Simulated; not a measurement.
A run of the program is set up as follows.

File input.yaml:

```yaml
crystal:
  lattice:
    - [-2.4772904627, 2.4772904627, 3.6556712422]
    - [2.4772904627, -2.4772904627, 3.6556712422]
    - [2.4772904627, 2.4772904627, -3.6556712422]
  atoms:
    - { symbol: Si, position: [0.75, 0.25, 0.5] }
    - { symbol: Si, position: [0.0, 0.0, 0.0] }
    - { symbol: O, position: [0.875, 0.02821387, 0.65321387] }
    - { symbol: O, position: [0.77821387, 0.125, 0.15321387] }
    - { symbol: O, position: [0.97178613, 0.625, 0.84678613] }
    - { symbol: O, position: [0.375, 0.22178613, 0.34678613] }
hamiltonian:
  xc: pbe
  pseudopotentials: { kind: paw }
kpoints:
  mp_grid: { grid: [8, 8, 8] }
scf:
  occupations: { method: fermi_dirac, width: 0.05 }
output:
  forces: true
  stress: true
  eigenvalues: true
relax:
  f_tol: 0.01
  max_steps: 40
  cell: { stress_tol: 0.05 }
```

Potentials or basis: built-in PAW.

Launch:

```bash
$ dft run input.yaml --threads 2 --pin off --max-ram 5632MiB --backend cpu --events-out ev --progress --plain --runs-dir out
```

Task: Estimate the relaxed volume.

Result: 15.52 Å³/atom.

Task: What does it give for the space group after relaxing (to 0.05 Å)?

Result: I-42d (No. 122).

Task: What does it give for the relaxed cell?

Result: a = 5.120 Å, b = 5.120 Å, c = 5.120 Å, α = 121.21°, β = 121.21°, γ = 87.91°.

Task: What does it give for the band gap on the k mesh?

Result: 5.74 eV, direct.

Forces on the atoms (eV/Å):
```
Si   0.000  0.000  0.000
Si   0.000  0.000  0.000
O    0.003  0.000  0.000
O    0.000  0.003  0.000
O    0.000 -0.003  0.000
O   -0.003  0.000  0.000
```

Caveat: the plane-wave basis is chosen anew once the cell has moved, so the energies of steps on either side of that aren't comparable; the pressure holds a Pulay correction of +0.5 GPa for the finite cutoff. A k mesh can miss the band edges.

A run of the PBE cell relaxation behind this (6 atoms in its input) took 54 s (wall time) on 2 threads of Arm Neoverse V1, with a peak memory of 0.4 GiB. The host was shared with other jobs. The program was a development build.
